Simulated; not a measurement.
# Ga: what the functional changes

How much do pressure and electronic structure of Ga hang on the functional? The cell is held and solved under LDA, PBEsol, r²SCAN. Some runs scale the volume too.

Computed with an electronic-structure code (DFT, scalar-relativistic, functionals as named in each step, unless a step's input says otherwise).

2 further runs of the same task are left out: 2 that didn't finish.

## Step 1: The structure to begin with

The structure is tetragonal, space group I4/mmm (No. 139). The conventional cell has a = 2.808 Å, b = 2.808 Å, c = 4.458 Å, α = 90.00°, β = 90.00°, γ = 90.00°. Ga (site symmetry 4/mmm) has 12 Ga at 2.81 to 2.99 Å as nearest neighbours.

As a file:

```xyz
1
Lattice="-1.4040 1.4040 2.2290 1.4040 -1.4040 2.2290 1.4040 1.4040 -2.2290" Properties=species:S:1:pos:R:3 pbc="T T T"
Ga    0.0000    0.0000    0.0000
```

## Step 2: LDA, LAPW

File input.yaml:

```yaml
crystal:
  lattice:
    - [-1.404, 1.404, 2.229]
    - [1.404, -1.404, 2.229]
    - [1.404, 1.404, -2.229]
  atoms:
    - { symbol: Ga, position: [0.0, 0.0, 0.0] }
kpoints:
  mp_grid: { grid: [16, 16, 16] }
  band_path:
    path:
      - [0.0, 0.0, 0.0]
      - [0.0, 0.0, 0.5]
      - [0.25, 0.25, 0.25]
      - [0.0, 0.5, 0.0]
      - [0.0, 0.0, 0.0]
      - [0.5, 0.5, -0.5]
      - [0.3491868475, 0.6508131525, -0.3491868475]
      - [-0.3491868475, 0.3491868475, 0.3491868475]
      - [0.0, 0.0, 0.0]
    npoints: 5
scf:
  occupations: { method: fermi_dirac, width: 0.03 }
hamiltonian:
  xc: lda
  pseudopotentials: { kind: all_electron, lapw: { basis_error: 0.001 } }
output:
  forces: true
  stress: true
  eigenvalues: true
```

The run is started by

```
dft run input.yaml --threads 1 --pin off --max-ram 2048MiB --backend cpu --events-out ev --progress --plain --runs-dir out
```

The program printed (excerpt; [...] marks lines left out):

```text
LAPW: plane waves up to 7.765 Å⁻¹, error target 1.0e-3 eV per atom; small_component_spin mean_spin; Ga in spheres of 1.404 Å, 21 of its electrons in bands, Dirac shells []
[...]
Pseudopotentials: kind: all_electron
Pseudopotential: Ga, LAPW, valence charge 21, Koelling and Harmon's equation, gaussian nucleus
Functional definition: SPW92
[...]
Crystal: 1 atoms, lattice volume = 17.575 Å³
Basis set: ecut = 229.71490172893604 eV, 145 PW (Γ), exchange–correlation at level 2
Bands: 15, of which v1, the nominal top of the filled ones, is band 11 counted from 1 (10 counted from 0)
Symmetry: 16 space group operations
Space group: I4/mmm (ITA 139), of the structure as read, at distance tolerance 2.6e-5 Å
k-points: 349 of 4096
[...]
SCF iter   1: F=—  HF=-52823.921427 eV  |F-HF|=—  |Δ(HF+E_count)|=         —  Δρ=9.00e-3  dr2=8.13e-3  ethr=3.86e-5  ⟨swp⟩=3.2  Hψ=36652  notcnv=0
[...]
SCF iter   6: F=-52823.877907 eV  HF=-52823.877907 eV  |F-HF|=1.16e-8  |Δ(HF+E_count)|=   1.71e-6  Δρ=1.14e-5  dr2=1.56e-8  ethr=1.23e-8  ⟨swp⟩=2.0  Hψ=14826  notcnv=0
[...]
NSCF: frozen V_eff on 41 k-points
SCF converged after 6 iterations
Free energy (F): -52823.877907 eV
[...]
E sigma→0 (E₀):  -52823.877699 eV
Entropy (-TS):   -0.000416 eV (-0.416 meV/atom)
Fermi energy:    12.552524 eV
[...]
--- Forces (eV/Å), atoms counted from 1 ---
  atom   1  Ga    -0.00000000     0.00000000     0.00000000
[...]
--- Stress (GPa, compression-positive) ---
       -1.384027       0.000000      -0.000000
        0.000000      -1.384027      -0.000000
       -0.000000      -0.000000      -1.709343
  P = ⅓ Tr σ = -1.4925 GPa (-14.925 kbar)
--- Band table (eV; the first three rows and the last of 349) ---
  k-point 0: bands = ["-130.3057", "-81.5355", "-81.5188", "-81.5188", "-2.5399", "-2.4060", "-2.4060", "-2.3824", "-2.2430", "0.9554", "25.4326", "25.4326", "25.4407", "28.8643", "29.1557"]
[...]
```

Run time: 13 s. Hardware: 1 thread of Intel Xeon Platinum 8488C (Sapphire Rapids), shared host.

This run gives: pressure -1.49 GPa; no gap.

## Step 3: LDA, PAW

Edit input.yaml of step 2 so:

```diff
@@ -25,3 +25,3 @@
   xc: lda
-  pseudopotentials: { kind: all_electron, lapw: { basis_error: 0.001 } }
+  pseudopotentials: { kind: paw }
 output:
@@ -30 +30,2 @@
   eigenvalues: true
+  efg: { contact_densities: true }
```

The run is started by

```
dft run input.yaml --threads 1 --pin off --max-ram 2048MiB --backend cpu --events-out ev --progress --plain --runs-dir out
```

The program printed (excerpt; [...] marks lines left out):

```text
[...]
Pseudopotentials: kind: paw
Pseudopotential: Ga, paw, valence charge 13, recommended cutoff 420 eV (normal)
[... 1 set-up line as earlier in the session ...]
[...]
Crystal: 1 atoms, lattice volume = 17.575 Å³
Basis set: ecut = 420 eV, 339 PW (Γ)
Bands: 11, of which v1, the nominal top of the filled ones, is band 7 counted from 1 (6 counted from 0)
[... 2 set-up lines as earlier in the session ...]
k-points: 349 of 4096
[...]
SCF iter   1: F=—  HF=-3706.937942 eV  |F-HF|=—  |Δ(HF+E_count)|=         —  Δρ=6.05e-3  dr2=2.21e-3  ethr=1.77e-3  ⟨swp⟩=5.5  Hψ=22981  notcnv=0
[...]
SCF iter   6: F=-3706.936976 eV  HF=-3706.936976 eV  |F-HF|=1.26e-10  |Δ(HF+E_count)|=   2.23e-9  Δρ=1.62e-6  dr2=1.82e-10  ethr=4.22e-11  ⟨swp⟩=2.6  Hψ=13490  notcnv=0
[...]
NSCF: frozen V_eff on 41 k-points
SCF converged after 6 iterations
Free energy (F): -3706.936976 eV
[...]
E sigma→0 (E₀):  -3706.936767 eV
Entropy (-TS):   -0.000419 eV (-0.419 meV/atom)
Fermi energy:    10.338573 eV
[...]
--- Forces (eV/Å), atoms counted from 1 ---
  atom   1  Ga    -0.00000000    -0.00000000    -0.00000000
[...]
--- Stress (GPa, compression-positive) ---
       -1.427415       0.000000       0.000000
        0.000000      -1.427415       0.000000
        0.000000       0.000000      -1.754561
  P = ⅓ Tr σ = -1.5365 GPa (-15.365 kbar)
--- PAW observables at the nuclei: V_zz in 10²¹ V/m², potentials from the cell's mean, atoms counted from 1 ---
  atom   1  Ga V_zz =    +2.216235   η = 0.0000   by run symmetry: allowed
            electrostatic potential = -4134.090441 V   contact ρ = 186496.265038 e/Å³
--- Band table (eV; the first three rows and the last of 349) ---
  k-point 0: bands = ["-4.7686", "-4.6353", "-4.6353", "-4.6119", "-4.4721", "-1.2551", "23.2147", "23.2147", "23.2229", "26.6512", "26.9354"]
[...]
```

It took 4 s on 1 thread of Intel Xeon Platinum 8488C (Sapphire Rapids), shared host.

In short: pressure -1.54 GPa; no gap; Vzz Ga 2.22 (η = 0.00) (10²¹ V/m²).

## Step 4: PBEsol, LAPW

Edit input.yaml of step 3 so:

```diff
@@ -24,4 +24,4 @@
 hamiltonian:
-  xc: lda
-  pseudopotentials: { kind: paw }
+  xc: pbesol
+  pseudopotentials: { kind: all_electron, lapw: { basis_error: 0.001 } }
 output:
@@ -30,2 +30 @@
   eigenvalues: true
-  efg: { contact_densities: true }
```

The run is started by

```
dft run input.yaml --threads 1 --pin off --max-ram 2048MiB --backend cpu --events-out ev --progress --plain --runs-dir out
```

The program printed (excerpt; [...] marks lines left out):

```text
LAPW: plane waves up to 7.759 Å⁻¹, error target 1.0e-3 eV per atom; small_component_spin mean_spin; Ga in spheres of 1.404 Å, 21 of its electrons in bands, Dirac shells []
[...]
[... 2 set-up lines as earlier in the session ...]
Functional definition: PBEsol
[...]
Crystal: 1 atoms, lattice volume = 17.575 Å³
Basis set: ecut = 229.34747180135403 eV, 145 PW (Γ), exchange–correlation at level 2
Bands: 15, of which v1, the nominal top of the filled ones, is band 11 counted from 1 (10 counted from 0)
[... 2 set-up lines as earlier in the session ...]
k-points: 349 of 4096
[...]
SCF iter   1: F=—  HF=-52860.074607 eV  |F-HF|=—  |Δ(HF+E_count)|=         —  Δρ=9.72e-3  dr2=9.57e-3  ethr=4.54e-5  ⟨swp⟩=3.2  Hψ=36439  notcnv=0
[...]
SCF iter   7: F=-52860.031949 eV  HF=-52860.031949 eV  |F-HF|=1.96e-10  |Δ(HF+E_count)|=   4.83e-8  Δρ=1.17e-6  dr2=1.60e-10  ethr=3.03e-10  ⟨swp⟩=2.0  Hψ=14809  notcnv=0
[...]
NSCF: frozen V_eff on 41 k-points
SCF converged after 7 iterations
Free energy (F): -52860.031949 eV
[...]
E sigma→0 (E₀):  -52860.031659 eV
Entropy (-TS):   -0.000580 eV (-0.580 meV/atom)
Fermi energy:    12.750576 eV
[...]
--- Forces (eV/Å), atoms counted from 1 ---
  atom   1  Ga    -0.00000000     0.00000000     0.00000000
[...]
--- Stress (GPa, compression-positive) ---
        0.897006       0.000000       0.000000
        0.000000       0.897006       0.000000
        0.000000       0.000000       0.140070
  P = ⅓ Tr σ = 0.6447 GPa (6.447 kbar)
--- Band table (eV; the first three rows and the last of 349) ---
  k-point 0: bands = ["-130.6024", "-81.5130", "-81.4960", "-81.4960", "-2.2411", "-2.1076", "-2.1076", "-2.0838", "-1.9441", "1.1557", "25.7807", "25.7807", "25.8241", "29.0127", "29.1987"]
[...]
```

Run time: 14 s. Hardware: 1 thread of Intel Xeon Platinum 8488C (Sapphire Rapids), shared host.

In short: pressure 0.64 GPa; no gap.

## Step 5: PBEsol, PAW

Edit input.yaml of step 4 so:

```diff
@@ -25,3 +25,3 @@
   xc: pbesol
-  pseudopotentials: { kind: all_electron, lapw: { basis_error: 0.001 } }
+  pseudopotentials: { kind: paw }
 output:
@@ -30 +30,2 @@
   eigenvalues: true
+  efg: { contact_densities: true }
```

The run is started by

```
dft run input.yaml --threads 1 --pin off --max-ram 2048MiB --backend cpu --events-out ev --progress --plain --runs-dir out
```

The program printed (excerpt; [...] marks lines left out):

```text
[...]
[... 3 set-up lines as earlier in the session ...]
[...]
Crystal: 1 atoms, lattice volume = 17.575 Å³
Basis set: ecut = 420 eV, 339 PW (Γ), exchange–correlation on 40×40×40 points (8 copies of the dense FFT grid, shifted against one another)
Bands: 11, of which v1, the nominal top of the filled ones, is band 7 counted from 1 (6 counted from 0)
[... 2 set-up lines as earlier in the session ...]
k-points: 349 of 4096
[...]
SCF iter   1: F=—  HF=-3743.188602 eV  |F-HF|=—  |Δ(HF+E_count)|=         —  Δρ=2.03e-3  dr2=3.35e-4  ethr=1.77e-3  ⟨swp⟩=5.5  Hψ=22809  notcnv=0
[...]
SCF iter   6: F=-3743.188149 eV  HF=-3743.188149 eV  |F-HF|=2.23e-11  |Δ(HF+E_count)|=  1.50e-10  Δρ=4.16e-7  dr2=1.51e-11  ethr=1.29e-12  ⟨swp⟩=2.1  Hψ=12992  notcnv=0
[...]
NSCF: frozen V_eff on 41 k-points
SCF converged after 6 iterations
Free energy (F): -3743.188149 eV
[...]
E sigma→0 (E₀):  -3743.187860 eV
Entropy (-TS):   -0.000579 eV (-0.579 meV/atom)
Fermi energy:    10.539969 eV
[...]
--- Forces (eV/Å), atoms counted from 1 ---
  atom   1  Ga     0.00000000    -0.00000000     0.00000000
[...]
--- Stress (GPa, compression-positive) ---
        0.860595       0.000000      -0.000000
        0.000000       0.860595      -0.000000
       -0.000000      -0.000000       0.104435
  P = ⅓ Tr σ = 0.6085 GPa (6.085 kbar)
--- PAW observables at the nuclei: V_zz in 10²¹ V/m², potentials from the cell's mean, atoms counted from 1 ---
  atom   1  Ga V_zz =    +2.212579   η = 0.0000   by run symmetry: allowed
            electrostatic potential = -4134.058509 V   contact ρ = 187073.874838 e/Å³
--- Band table (eV; the first three rows and the last of 349) ---
  k-point 0: bands = ["-4.4575", "-4.3244", "-4.3244", "-4.3008", "-4.1605", "-1.0536", "23.5583", "23.5583", "23.6014", "26.8082", "26.9765"]
[...]
```

Run time: 4 s. Hardware: 1 thread of Intel Xeon Platinum 8488C (Sapphire Rapids), shared host.

Result: pressure 0.61 GPa; no gap; Vzz Ga 2.21 (η = 0.00) (10²¹ V/m²).

## Step 6: r²SCAN, LAPW

Edit input.yaml of step 5 so:

```diff
@@ -24,4 +24,4 @@
 hamiltonian:
-  xc: pbesol
-  pseudopotentials: { kind: paw }
+  xc: r2scan
+  pseudopotentials: { kind: all_electron, lapw: { basis_error: 0.001 } }
 output:
@@ -30,2 +30 @@
   eigenvalues: true
-  efg: { contact_densities: true }
```

The run is started by

```
dft run input.yaml --threads 1 --pin off --max-ram 2048MiB --backend cpu --events-out ev --progress --plain --runs-dir out
```

The program printed (excerpt; [...] marks lines left out):

```text
LAPW: plane waves up to 7.756 Å⁻¹, error target 1.0e-3 eV per atom; small_component_spin mean_spin; Ga in spheres of 1.404 Å, 21 of its electrons in bands, Dirac shells []
[...]
[... 2 set-up lines as earlier in the session ...]
Functional definition: r2SCAN
[...]
Crystal: 1 atoms, lattice volume = 17.575 Å³
Basis set: ecut = 229.2202746902575 eV, 145 PW (Γ), exchange–correlation at level 3
Bands: 15, of which v1, the nominal top of the filled ones, is band 11 counted from 1 (10 counted from 0)
[... 2 set-up lines as earlier in the session ...]
k-points: 349 of 4096
[...]
SCF iter   1: F=—  HF=-52908.703401 eV  |F-HF|=—  |Δ(HF+E_count)|=         —  Δρ=9.16e-3  dr2=8.51e-3  dr2_τ=1.15e-3  ethr=4.03e-5  ⟨swp⟩=3.4  Hψ=36704  notcnv=0
[...]
SCF iter   6: F=-52908.725918 eV  HF=-52908.725918 eV  |F-HF|=1.62e-8  |Δ(HF+E_count)|=   2.89e-6  Δρ=7.41e-6  dr2=6.74e-9  dr2_τ=3.65e-9  ethr=3.74e-9  ⟨swp⟩=3.0  Hψ=15534  notcnv=0
[...]
NSCF: frozen V_eff on 41 k-points
SCF converged after 6 iterations
Free energy (F): -52908.725918 eV
[...]
E sigma→0 (E₀):  -52908.725532 eV
Entropy (-TS):   -0.000770 eV (-0.770 meV/atom)
Fermi energy:    12.810097 eV
[...]
--- Forces (eV/Å), atoms counted from 1 ---
  atom   1  Ga    -0.00000000     0.00000000     0.00000000
[...]
--- Stress (GPa, compression-positive) ---
        1.336811       0.000000       0.000000
        0.000000       1.336811       0.000000
        0.000000       0.000000       0.732552
  P = ⅓ Tr σ = 1.1354 GPa (11.354 kbar)
--- Band table (eV; the first three rows and the last of 349) ---
  k-point 0: bands = ["-135.6598", "-84.6942", "-84.6732", "-84.6732", "-2.7810", "-2.6445", "-2.6445", "-2.6215", "-2.4729", "0.5898", "26.6261", "26.6261", "26.7381", "29.7349", "30.1459"]
[...]
```

Run time: 15 s. Hardware: 1 thread of Intel Xeon Platinum 8488C (Sapphire Rapids), shared host.

Read from it: pressure 1.14 GPa; no gap.

## Step 7: r²SCAN, PAW

Edit input.yaml of step 6 so:

```diff
@@ -25,3 +25,3 @@
   xc: r2scan
-  pseudopotentials: { kind: all_electron, lapw: { basis_error: 0.001 } }
+  pseudopotentials: { kind: paw }
 output:
@@ -30 +30,6 @@
   eigenvalues: true
+  efg: { contact_densities: true }
+  write_density: true
+  write_potential: true
+  elf: true
+  volumetric_format: npy
```

The run is started by

```
dft run input.yaml --threads 1 --pin off --max-ram 2048MiB --backend cpu --events-out ev --progress --plain --runs-dir out
```

The program printed (excerpt; [...] marks lines left out):

```text
[...]
[... 1 set-up line as earlier in the session ...]
Pseudopotential: Ga, paw, valence charge 13, recommended cutoff 500 eV (meta_gga)
[... 1 set-up line as earlier in the session ...]
[...]
Crystal: 1 atoms, lattice volume = 17.575 Å³
Basis set: ecut = 500 eV, 445 PW (Γ), exchange–correlation on 96×96×96 points (64 copies of the dense FFT grid, shifted against one another)
Bands: 11, of which v1, the nominal top of the filled ones, is band 7 counted from 1 (6 counted from 0)
[... 2 set-up lines as earlier in the session ...]
k-points: 349 of 4096
[...]
SCF iter   1: F=—  HF=-3790.128811 eV  |F-HF|=—  |Δ(HF+E_count)|=         —  Δρ=1.11e-2  dr2=7.98e-3  dr2_τ=5.74e-4  ethr=1.77e-3  ⟨swp⟩=5.4  Hψ=23099  notcnv=0
[...]
NSCF: frozen V_eff on 41 k-points
SCF converged after 6 iterations
Free energy (F): -3790.133877 eV
[...]
E sigma→0 (E₀):  -3790.133495 eV
Entropy (-TS):   -0.000765 eV (-0.765 meV/atom)
Fermi energy:    10.610269 eV
[...]
--- Forces (eV/Å), atoms counted from 1 ---
  atom   1  Ga    -0.00000000     0.00000000     0.00000000
[...]
--- Stress (GPa, compression-positive) ---
        1.327231       0.000000       0.000000
        0.000000       1.327231       0.000000
       -0.000000       0.000000       0.719348
  P = ⅓ Tr σ = 1.1246 GPa (11.246 kbar)
--- PAW observables at the nuclei: V_zz in 10²¹ V/m², potentials from the cell's mean, atoms counted from 1 ---
  atom   1  Ga V_zz =    +2.568801   η = 0.0000   by run symmetry: allowed
            electrostatic potential = -4134.685058 V   contact ρ = 187272.539022 e/Å³
--- Band table (eV; the first three rows and the last of 349) ---
  k-point 0: bands = ["-4.9981", "-4.8619", "-4.8619", "-4.8391", "-4.6894", "-1.6077", "24.4174", "24.4174", "24.5252", "27.5460", "27.9639"]
[...]
```

Wall time 8 s (1 thread of Intel Xeon Platinum 8488C (Sapphire Rapids), shared host).

This run gives: pressure 1.12 GPa; no gap; Vzz Ga 2.57 (η = 0.00) (10²¹ V/m²).

## Step 8: r²SCAN, LAPW, volume × 0.96

File input.yaml:

```yaml
crystal:
  lattice:
    - [-1.3850247009, 1.3850247009, 2.1988746855]
    - [1.3850247009, -1.3850247009, 2.1988746855]
    - [1.3850247009, 1.3850247009, -2.1988746855]
  atoms:
    - { symbol: Ga, position: [0.0, 0.0, 0.0] }
kpoints:
  mp_grid: { grid: [16, 16, 16] }
scf:
  occupations: { method: fermi_dirac, width: 0.03 }
hamiltonian:
  xc: r2scan
  pseudopotentials: { kind: all_electron, lapw: { basis_error: 0.001 } }
output:
  forces: true
  stress: true
  eigenvalues: true
```

The run is started by

```
dft run input.yaml --threads 1 --pin off --max-ram 2048MiB --backend cpu --events-out ev --progress --plain --runs-dir out
```

The program printed (excerpt; [...] marks lines left out):

```text
LAPW: plane waves up to 7.891 Å⁻¹, error target 1.0e-3 eV per atom; small_component_spin mean_spin; Ga in spheres of 1.385 Å, 21 of its electrons in bands, Dirac shells []
[...]
[... 3 set-up lines as earlier in the session ...]
[...]
Crystal: 1 atoms, lattice volume = 16.872 Å³
Basis set: ecut = 237.23129296329972 eV, 145 PW (Γ), exchange–correlation at level 3
Bands: 15, of which v1, the nominal top of the filled ones, is band 11 counted from 1 (10 counted from 0)
[... 2 set-up lines as earlier in the session ...]
k-points: 349 of 4096
[...]
SCF iter   1: F=—  HF=-52908.692440 eV  |F-HF|=—  |Δ(HF+E_count)|=         —  Δρ=9.86e-3  dr2=9.22e-3  dr2_τ=1.76e-3  ethr=4.37e-5  ⟨swp⟩=3.3  Hψ=36670  notcnv=0
[...]
the basis was enlarged: its passes take 182.9 KiB over the memory plan, 1 of 1 planned eigensolver slots
[...]
SCF iter   6: F=-52908.715017 eV  HF=-52908.715017 eV  |F-HF|=3.40e-8  |Δ(HF+E_count)|=   2.10e-6  Δρ=7.50e-6  dr2=8.58e-9  dr2_τ=1.50e-9  ethr=2.71e-9  ⟨swp⟩=3.0  Hψ=15493  notcnv=0
[...]
SCF converged after 6 iterations
Free energy (F): -52908.715017 eV
[...]
E sigma→0 (E₀):  -52908.714694 eV
Entropy (-TS):   -0.000647 eV (-0.647 meV/atom)
Fermi energy:    13.536433 eV
[...]
--- Forces (eV/Å), atoms counted from 1 ---
  atom   1  Ga    -0.00000000     0.00000000     0.00000000
[...]
--- Stress (GPa, compression-positive) ---
        4.285733      -0.000000       0.000000
       -0.000000       4.285733      -0.000000
        0.000000      -0.000000       3.345404
  P = ⅓ Tr σ = 3.9723 GPa (39.723 kbar)
--- Band table (eV; the first three rows and the last of 349) ---
  k-point 0: bands = ["-135.0025", "-84.0371", "-84.0152", "-84.0152", "-2.1485", "-1.9981", "-1.9981", "-1.9712", "-1.8092", "0.9296", "27.8256", "27.8256", "27.9828", "30.8171", "31.0608"]
[...]
```

Run time: 14 s. Hardware: 1 thread of Intel Xeon Platinum 8488C (Sapphire Rapids), shared host.

In short: pressure 3.97 GPa; no gap.

## Step 9: r²SCAN, PAW, volume × 0.96

Edit input.yaml of step 8 so:

```diff
@@ -13,3 +13,3 @@
   xc: r2scan
-  pseudopotentials: { kind: all_electron, lapw: { basis_error: 0.001 } }
+  pseudopotentials: { kind: paw }
 output:
@@ -18 +18,6 @@
   eigenvalues: true
+  efg: { contact_densities: true }
+  write_density: true
+  write_potential: true
+  elf: true
+  volumetric_format: npy
```

The run is started by

```
dft run input.yaml --threads 1 --pin off --max-ram 2048MiB --backend cpu --events-out ev --progress --plain --runs-dir out
```

The program printed (excerpt; [...] marks lines left out):

```text
[...]
[... 3 set-up lines as earlier in the session ...]
[...]
Crystal: 1 atoms, lattice volume = 16.872 Å³
Basis set: ecut = 500 eV, 437 PW (Γ), exchange–correlation on 96×96×96 points (64 copies of the dense FFT grid, shifted against one another)
Bands: 11, of which v1, the nominal top of the filled ones, is band 7 counted from 1 (6 counted from 0)
[... 2 set-up lines as earlier in the session ...]
k-points: 349 of 4096
[...]
SCF iter   1: F=—  HF=-3790.117220 eV  |F-HF|=—  |Δ(HF+E_count)|=         —  Δρ=1.12e-2  dr2=7.98e-3  dr2_τ=7.57e-4  ethr=1.77e-3  ⟨swp⟩=5.3  Hψ=23232  notcnv=0
[...]
SCF iter   6: F=-3790.123004 eV  HF=-3790.123004 eV  |F-HF|=4.76e-9  |Δ(HF+E_count)|=   8.00e-8  Δρ=4.48e-6  dr2=2.99e-9  dr2_τ=1.94e-11  ethr=2.78e-10  ⟨swp⟩=6.5  Hψ=20788  notcnv=0
[...]
SCF converged after 6 iterations
Free energy (F): -3790.123004 eV
[...]
E sigma→0 (E₀):  -3790.122678 eV
Entropy (-TS):   -0.000651 eV (-0.651 meV/atom)
Fermi energy:    11.244488 eV
[...]
--- Forces (eV/Å), atoms counted from 1 ---
  atom   1  Ga    -0.00000000     0.00000000     0.00000000
[...]
--- Stress (GPa, compression-positive) ---
        4.276601      -0.000000       0.000000
       -0.000000       4.276601       0.000000
        0.000000       0.000000       3.324878
  P = ⅓ Tr σ = 3.9594 GPa (39.594 kbar)
--- PAW observables at the nuclei: V_zz in 10²¹ V/m², potentials from the cell's mean, atoms counted from 1 ---
  atom   1  Ga V_zz =    +2.703066   η = 0.0000   by run symmetry: allowed
            electrostatic potential = -4135.357482 V   contact ρ = 187271.274292 e/Å³
--- Band table (eV; the first three rows and the last of 349) ---
  k-point 0: bands = ["-4.4569", "-4.3069", "-4.3069", "-4.2803", "-4.1171", "-1.3593", "25.5248", "25.5248", "25.6776", "28.5378", "28.7879"]
[...]
```

Run time: 7.7 s. Hardware: 1 thread of Intel Xeon Platinum 8488C (Sapphire Rapids), shared host.

This run gives: pressure 3.96 GPa; no gap; Vzz Ga 2.70 (η = 0.00) (10²¹ V/m²).

## Step 10: Functionals side by side

| run | pressure (GPa) | Vzz Ga (10²¹ V/m²) | SCF cycles, all passes |
| --- | --- | --- | --- |
| LDA, LAPW | -1.49 | – | 6 |
| LDA, PAW | -1.54 | 2.22 | 6 |
| PBEsol, LAPW | 0.64 | – | 7 |
| PBEsol, PAW | 0.61 | 2.21 | 6 |
| r²SCAN, LAPW | 1.14 | – | 6 |
| r²SCAN, PAW | 1.12 | 2.57 | 6 |
| r²SCAN, LAPW, volume × 0.96 | 3.97 | – | 6 |
| r²SCAN, PAW, volume × 0.96 | 3.96 | 2.70 | 6 |

## Step 11: Outcome

| quantity | value |
| --- | --- |
| pressure, LDA (LAPW) | -1.49 GPa |
| pressure, PBEsol (LAPW) | 0.64 GPa |
| pressure, r²SCAN (LAPW) | 1.14 GPa |
| pressure, r²SCAN, LAPW, volume × 0.96 | 3.97 GPa |

What this shows: LAPW pressures run LDA (-1.5 GPa) < PBEsol (0.6 GPa) < r²SCAN (1.1 GPa); a lower pressure means a smaller equilibrium volume. A straight line through the two r²SCAN volumes puts zero pressure near 17.86 Å³/atom. Over the pairs set side by side here (LDA, PBEsol, r²SCAN, r²SCAN), PAW stays within 0.04 GPa of LAPW.
